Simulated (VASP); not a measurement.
Set up this calculation in VASP 6.6.1, as the native input.

```
Task                   : single point
Functional             : PBEsol
Potentials or basis    : VASP PAW PBE potentials, release 64 (Zr_sv, Al)
Cutoff                 : 520 eV
k mesh                 : 6 × 6 × 6
Occupations            : methfessel-paxton, width 0.15 eV
Spin                   : no spin polarisation
Dipole correction      : no
Further INCAR settings : ALGO = Fast; EDIFF = 1e-06; NBANDS = 18
```

The structure of ZrAl3 lies in POSCAR:

```
ZrAl3
1.0
    4.0819600000      0.0000000000      0.0000000000
    0.0000000000      4.0819600000      0.0000000000
    0.0000000000      0.0000000000      4.0819600000
Zr Al
1 3
Direct
    0.0000000000      0.0000000000      0.0000000000
    0.0000000000      0.5000000000      0.5000000000
    0.5000000000      0.0000000000      0.5000000000
    0.5000000000      0.5000000000      0.0000000000
```

The cell comes from a database or a generator and needn't be the stable form of this composition.

One way to write it, as run:

INCAR

```
SYSTEM = ZrAl3
  PREC = Accurate
  ENCUT = 520
  EDIFF = 1E-6
  ISMEAR = 1
  SIGMA = 0.15
  LREAL = .False.
  LASPH = .True.
  NELM = 100
  ALGO = Fast
  ISIF = 2
  LWAVE = .False.
  LCHARG = .True.
  GGA = PS
  LELF = .True.
  LVHAR = .True.
  NBANDS = 18
```

KPOINTS

```
regular mesh
0
Gamma
  6 6 6
  0 0 0
```

Potentials or basis: VASP PAW PBE potentials, release 64 (Zr_sv, Al).

Command:

```sh
$ cat potpaw_PBE.64/Zr_sv/POTCAR potpaw_PBE.64/Al/POTCAR > POTCAR
$ mpirun -np 1 vasp_std > vasp.out
```

It gave:

The pressure is -0.5 GPa and the band gap on the k mesh is none (metal or under the smearing width).

Caveat: the PAW data sets were made with another functional, which shifts forces and pressure a little.

It took 24 s on 1 thread of Intel(R) Xeon(R) Platinum 8375C CPU @ 2.90GHz (Ice Lake) (shared host), peak memory 0.17 GiB.
